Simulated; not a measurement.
**GaN: course of a relaxation**

All numbers below come from DFT PBE, scalar-relativistic, plane waves, PAW. Settings: 420 eV cutoff, 12×12×6 k-mesh, Gaussian smearing of 0.02 eV, no spin polarisation.

What was changed: shear of c along a, cell held, atoms relaxed: +6.0 %.

Command:

```bash
dft run input.yaml --threads 1 --pin off --max-ram 2560MiB --backend cpu --events-out ev --progress --plain --runs-dir out
```

Input:

```yaml
crystal:
  lattice:
    - [3.2183708182, 0.0, 0.0]
    - [-1.6091854091, 2.7871908873, 0.0]
    - [0.3145901061, 0.0, 5.2431684352]
  atoms:
    - { symbol: Ga, position: [0.6642414758, 0.3334338984, 0.4992394118] }
    - { symbol: Ga, position: [0.3308075773, 0.6665661016, 0.9992394118] }
    - { symbol: "N", position: [0.6689024573, 0.3328539676, 0.8757605882] }
    - { symbol: "N", position: [0.3360484896, 0.6671460324, 0.3757605882] }
basis:
  ecutwfc: 420
kpoints:
  mp_grid: { grid: [12, 12, 6] }
hamiltonian:
  xc: pbe
scf:
  occupations: { method: gaussian, width: 0.02 }
output:
  forces: true
  stress: true
  eigenvalues: true
relax:
  adjacent_minimum: "off"
  f_tol: 0.008
  max_steps: 40
```

F is the free energy.

Steps:

```
step F − F(1) (eV) largest force component (eV/Å)
   1         0.0000                           0.094
   2        -0.0004                           0.064
   3        -0.0008                           0.001
   4        -0.0008                           0.001
```

Relaxed structure:

```cif
data_structure
_symmetry_space_group_name_H-M 'P 1'
_symmetry_Int_Tables_number 1
_cell_length_a 3.2184
_cell_length_b 3.2184
_cell_length_c 5.2526
_cell_angle_alpha 91.716
_cell_angle_beta 86.566
_cell_angle_gamma 120.000
_cell_volume 47.03
loop_
_atom_site_label
_atom_site_type_symbol
_atom_site_fract_x
_atom_site_fract_y
_atom_site_fract_z
_atom_site_occupancy
Ga1 Ga 0.66305 0.33352 0.49937 1
Ga2 Ga 0.32953 0.66648 0.99937 1
N1 N 0.66984 0.33226 0.87563 1
N2 N 0.33758 0.66774 0.37563 1
```

Symmetry: Cc, No. 9, monoclinic system. Conventional cell: a = 3.218 Å, b = 5.574 Å, c = 5.253 Å, α = 90.00°, β = 93.43°, γ = 90.00°. Around Ga (site symmetry 1) lie 4 N at 1.96 to 1.98 Å. Around N (site symmetry 1) lie 4 Ga at 1.96 to 1.98 Å.

The run converged. The run took 32 s on 1 thread of Intel(R) Xeon(R) 6975P-C (Granite Rapids), with other jobs on the host, peak memory 0.6 GiB.